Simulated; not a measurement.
Crystal: Ti2Cd.

```
Cd Ti
1.0
    -1.43250    1.43250    6.71000
     1.43250   -1.43250    6.71000
     1.43250    1.43250   -6.71000
Cd Ti
1 2
Direct
  0.00000 0.00000 0.00000
  0.67600 0.67600 0.00000
  0.32400 0.32400 0.00000
```

| Item | Value |
| --- | --- |
| Program | unnamed code |
| Task | relaxation of cell and atoms |
| Functional | RPBE |
| Potentials or basis | built-in PAW |
| Cutoff | 420 eV (not typed: the program's choice for these potentials) |
| k mesh | 13 × 13 × 13 |
| Occupations | fermi-dirac, width 0.05 eV |
| Spin | no spin polarisation |

At the start: volume 18.36 Å³/atom.

**Question.** How do energy, volume and symmetry change on relaxing?

**Answer.** It ends after 5 steps and the volume is 19.12 Å³/atom (+4.1 %); space group I4/mmm (No. 139, to 0.05 Å).

Step by step:
| step | energy change (eV) | largest force (eV/Å) | volume (Å³) |
| --- | --- | --- | --- |
| 1 | 0.0000 | 0.1657 | 55.08 |
| 2 | -0.0053 | 0.1429 | 59.50 |
| 3 | -0.0264 | 0.0033 | 57.55 |
| 4 | -0.0266 | 0.0016 | 57.35 |
| 5 | -0.0271 | 0.0017 | 57.35 |

Final structure:
```cif
data_structure
_symmetry_space_group_name_H-M 'P 1'
_symmetry_Int_Tables_number 1
_cell_length_a 7.1310
_cell_length_b 7.1310
_cell_length_c 7.1310
_cell_angle_alpha 156.555
_cell_angle_beta 156.555
_cell_angle_gamma 33.397
_cell_volume 57.35
loop_
_atom_site_label
_atom_site_type_symbol
_atom_site_fract_x
_atom_site_fract_y
_atom_site_fract_z
_atom_site_occupancy
Cd1 Cd 0.00000 0.00000 0.00000 1
Ti1 Ti 0.67811 0.67811 0.00000 1
Ti2 Ti 0.32189 0.32189 0.00000 1
```

Caveat: the plane-wave basis is chosen anew once the cell has moved, so the energies of steps on either side of that aren't comparable; the PAW data sets come from PBE, with cores solved anew for the run's functional, which leaves a small shift of forces and pressure.

Cost: the RPBE cell relaxation behind this (3 atoms in its input) took 32 s on 2 threads of Arm Neoverse V2, with a peak memory of 0.53 GiB. Launch command: `dft run input.yaml --threads 2 --pin off --max-ram 5632MiB --backend cpu --events-out ev --progress --plain --runs-dir out`. The host was shared, and the program was a development build.
